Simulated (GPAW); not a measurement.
Crystal: HgSe.

```
CELL_PARAMETERS angstrom
0.00000 3.03900 3.03900
3.03900 0.00000 3.03900
3.03900 3.03900 0.00000
ATOMIC_POSITIONS crystal
Hg 0.00000 0.00000 0.00000
Se 0.75000 0.75000 0.75000
```

| Property | Result |
| --- | --- |
| Program | GPAW 26.7.0 |
| Task | relaxation of cell and atoms |
| Functional | PBE |
| Dispersion | D3(BJ) |
| Potentials or basis | GPAW PAW data sets (gpaw-data 1.2.1) |
| Cutoff | 600 eV |
| Basis | pw |
| k mesh | 8 × 8 × 8 |
| Occupations | fermi-dirac, width 0.05 eV |
| Spin | no spin polarisation |

At the start: pressure 2.9 GPa; volume 28.07 Å³/atom.

**Question.** How do energy, volume and symmetry change on relaxing?

**Answer.** Over 3 steps the energy falls by 13.0 meV/atom and the volume is 29.48 Å³/atom (+5.0 %); space group F-43m (No. 216, to 0.05 Å).

Step by step:
```
step  energy change (eV)  largest force (eV/Å)  pressure (GPa)  volume (Å³)
   1              0.0000                0.0000            2.89        56.13
   2             -0.0099                0.0000            2.23        56.75
   3             -0.0260                0.0000            0.15        58.96
```

Final structure:
```
Hg Se
1.0
     0.00000    3.08926    3.08926
     3.08926    0.00000    3.08926
     3.08926    3.08926    0.00000
Hg Se
1 1
Direct
  0.00000 0.00000 0.00000
  0.75000 0.75000 0.75000
```

Caveat: the real-space grid changes only in steps as the cell moves; pairwise dispersion overbinds metals, which lowers pressure and volume.

Timing: the PBE+D3(BJ) cell relaxation behind this (2 atoms in its input) needed 58 s on one thread of Arm Neoverse V1. The host was shared with other jobs.
